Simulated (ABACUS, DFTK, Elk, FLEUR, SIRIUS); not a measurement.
Equation of state of TlI under PBEsol

It takes space group Pm-3m (No. 221, cubic). Conventional cell: a = 4.198 Å, b = 4.198 Å, c = 4.198 Å, α = 90.00°, β = 90.00°, γ = 90.00°. Tl (site symmetry m-3m) has 8 I at 3.64 Å as nearest neighbours. I (site symmetry m-3m) has 8 Tl at 3.64 Å as nearest neighbours.

The cell was scaled at fixed shape and fractions and run with SIRIUS, PseudoDojo 0.4.1 PBEsol standard (scalar relativistic), cutoff 960 eV; PBEsol, k mesh 6 × 6 × 6 on the cell of 2 atoms, fermi-dirac occupations of 0.05 eV, no spin polarisation, no spin-orbit coupling. Energies are those that the program minimises, any entropy of the smearing included.

```tsv
V (Å³/atom)	energy over the lowest row (meV/atom)
34.7716	0.865
35.5115	0.000
36.2513	1.319
36.9911	?
37.7309	9.467
38.4707	15.848
39.2106	23.516
```

Q: Fit the third-order Birch-Murnaghan form, give V0, B0 and B′, and predict the energy left open.

A: With y = (V0/V)^(2/3), E = E0 + (9 V0 B0/16) [(y - 1)³ B′ + (y - 1)² (6 - 4y)]. Least squares through the rows shown give V0 = 35.4190 Å³/atom, E0 = -0.017 meV, B0 = 22.99 GPa (1 eV/Å³ = 160.218 GPa) and B′ = 5.29, with a largest miss of 0.003 meV. At V = 36.9911 the form with these constants gives 4.554 meV; the run gave 4.554 meV an atom. Other set-ups at this level, from all their volumes (Å³/atom, GPa): ABACUS, PseudoDojo NC SR 0.4.1 PBEsol standard, plane waves: V0 35.416, B0 22.99; DFTK, PseudoDojo SR PBEsol 0.4.1 standard (PBEsol): V0 35.409, B0 23.05; Elk, all-electron APW+lo, large basis: V0 35.421, B0 22.84; FLEUR, all-electron, FLAPW: V0 35.430, B0 22.95.

Wall-clock times with 2 atoms in the input: PBEsol equation of state in Elk, 4.1 min on 2 threads. The hosts were shared with other jobs.
